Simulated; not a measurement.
**GaN: Fermi surface or band edges**

Aim: solve GaN self-consistently, get levels and band slopes on a dense mesh, and map the Fermi surface or, if there is a gap, the valleys at its edges.

Method: DFT PBE, scalar-relativistic, plane waves, PAW; levels and slopes on a dense k mesh at the converged density.

## (1) Starting point

It takes space group F-43m (No. 216, cubic). Conventional cell: a = 4.507 Å, b = 4.507 Å, c = 4.507 Å, α = 90.00°, β = 90.00°, γ = 90.00°. Ga (site symmetry -43m) has 4 N at 1.95 Å as nearest neighbours. Around N (site symmetry -43m) lie 4 Ga at 1.95 Å.

As a file:

```cif
data_structure
_symmetry_space_group_name_H-M 'F-43m'
_symmetry_Int_Tables_number 216
_cell_length_a 4.5070
_cell_length_b 4.5070
_cell_length_c 4.5070
_cell_angle_alpha 90.000
_cell_angle_beta 90.000
_cell_angle_gamma 90.000
_cell_volume 91.55
loop_
_atom_site_label
_atom_site_type_symbol
_atom_site_symmetry_multiplicity
_atom_site_Wyckoff_symbol
_atom_site_fract_x
_atom_site_fract_y
_atom_site_fract_z
_atom_site_occupancy
Ga1 Ga 4 a 0.00000 0.00000 0.00000 1
N1 N 4 d 0.25000 0.25000 0.75000 1
```

The structure comes from the Materials Project (structure only) and is not relaxed.

## (2) The run

Input file input.yaml:

```yaml
crystal:
  lattice:
    - [0.0, 2.25350061, 2.25350061]
    - [2.25350061, 0.0, 2.25350061]
    - [2.25350061, 2.25350061, 0.0]
  atoms:
    - { symbol: Ga, position: [0.0, 0.0, 0.0] }
    - { symbol: "N", position: [0.25, 0.25, 0.25] }
basis:
  ecutwfc: 420
kpoints:
  mp_grid: { grid: [16, 16, 16] }
hamiltonian:
  xc: pbe
scf:
  occupations: { method: gaussian, width: 0.05 }
output:
  forces: true
  eigenvalues: true
  eigenstates:
    nscf_kmesh: { grid: [34, 34, 34] }
    top_band: c6
    de_dk: true
    localisation: true
  stress: true
checkpoint:
  write: ck
  compress: false
  write_wavefunctions: false
  write_every: 100000
```

Command:

```console
$ dft run input.yaml --threads 1 --pin off --max-ram 3072MiB --backend cpu --events-out ev --progress --plain --runs-dir out
```

What does the calculation give? Wanted: gap; valence top; conduction bottom.

As calculated:

| quantity | value |
| --- | --- |
| gap | 1.72 eV, direct |
| valence top | one maximum at Γ, three bands meeting there, with masses along x of 0.16 and 0.88 mₑ |
| conduction bottom | one minimum at Γ, mass 0.15 mₑ in all directions |

In words: The gap is direct, 1.72 eV at this level of theory (semilocal functionals give gaps that are too small). A measured gap of GaN is 3.299 eV (direct; 0 K; a printed reference work, textbook); the calculated 1.72 eV misses it by -1.58 eV. The geometry is not relaxed, and temperature is missing. Spin-orbit coupling, left out here, would split the bands that meet at an edge and change their masses.

**Sources of the measured values.**

From a printed reference work, textbook, for a bulk crystal of GaN at 0 K: band gap 3.299 eV (direct).

Run time: the run behind this (2 atoms in its input) took 26 s (wall time) on one thread of Arm Neoverse V2, with a peak memory of 0.43 GiB. The host was shared, and the program was a development build.
